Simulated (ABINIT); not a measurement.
Crystal: LaP.

```
CELL_PARAMETERS angstrom
0.00000 3.01250 3.01250
3.01250 0.00000 3.01250
3.01250 3.01250 0.00000
ATOMIC_POSITIONS crystal
La 0.00000 0.00000 0.00000
P 0.50000 0.50000 0.50000
```

| Property | Result |
| --- | --- |
| Program | ABINIT 10.8.3 (patched build) |
| Task | relaxation of cell and atoms |
| Functional | PBEsol |
| Potentials or basis | PseudoDojo NC SR PBEsol v0.4.1 standard |
| Cutoff | 1497 eV |
| k mesh | 6 × 6 × 6 |
| Occupations | fermi-dirac, width 0.05 eV |
| Spin | no spin polarisation |

At the start: pressure -1.7 GPa; volume 27.34 Å³/atom.

**Question.** How do energy, volume and symmetry change on relaxing?

**Answer.** Over 4 steps the energy falls by 3.5 meV/atom and the volume is 26.71 Å³/atom (-2.3 %); space group Fm-3m (No. 225, to 0.05 Å).

Step by step:
```
step  energy change (eV)  largest force (eV/Å)  pressure (GPa)  volume (Å³)
   1              0.0000                0.0000           -1.73        54.68
   2             -0.0028                0.0000           -1.35        54.39
   3             -0.0069                0.0000            0.03        53.40
   4             -0.0069                0.0000            0.00        53.42
```

Final structure:
```
La P
1.0
     0.00000    2.98919    2.98919
     2.98919    0.00000    2.98919
     2.98919    2.98919    0.00000
La P
1 1
Direct
  0.00000 0.00000 0.00000
  0.50000 0.50000 0.50000
```

Run time: a run of the PBEsol cell relaxation behind this (2 atoms in its input) needed 5.3 min of wall time on 4 MPI ranks of Intel Xeon Platinum 8259CL (Skylake/Cascade Lake). The command was `mpirun --bind-to none -np 4 abinit run.abi > log 2>&1`. The host was shared, so the time is rough.
